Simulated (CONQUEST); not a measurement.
Crystal: Sr.

```
Sr
1.0
     4.30253    0.00000    0.00000
     0.00000    4.30253    0.00000
     0.00000    0.00000    6.08470
Sr
2
Direct
  0.00000 0.00000 0.00000
  0.50000 0.50000 0.50000
```

```yaml
Program: CONQUEST 1.3
Task: single point
Functional: PBE
Potentials_or_basis: PseudoDojo NC PBE, DZP, grid cutoff 120 Ha
k_mesh: 6 × 6 × 5
Occupations: fermi-dirac, width 0.05 eV
Spin: no spin polarisation
```

On this cell: pressure -0.2 GPa; largest force zero by symmetry; band gap on the k mesh none (metal or under the smearing width).

The same run follows on a disturbed copy (atoms of the box moved at random, drawn with an rms of 0.05 Å):

```
CELL_PARAMETERS angstrom
4.30253 0.00000 0.00000
0.00000 4.30253 0.00000
0.00000 0.00000 6.08470
ATOMIC_POSITIONS crystal
Sr 0.99480 0.01520 0.99882
Sr 0.50302 0.51040 0.49817
```

Problem. What changes?

Solution. The energy (extrapolated to zero smearing) moves by +0.5 meV/atom; pressure -0.2 GPa; largest force 0.039 eV/Å; band gap on the k mesh none (metal or under the smearing width).

Forces in eV/Å, atoms in the order of the input:
```
Sr   0.033 -0.020 -0.003
Sr  -0.031  0.020  0.012
```

Caveats: the basis of atomic orbitals isn't converged, which shifts pressures, moduli and gaps; the box holds several primitive cells, so bands are folded and the points are those of the box's own zone (some runs); the run breaks the cell's symmetry a little (some runs).

Two timed runs behind this (PBE single point) needed 21 s of wall time each, on one thread of AMD EPYC 9R45 (Zen 5). Launch command: `OMP_NUM_THREADS=1 Conquest`. The hosts were shared with other jobs, which can slow a run.
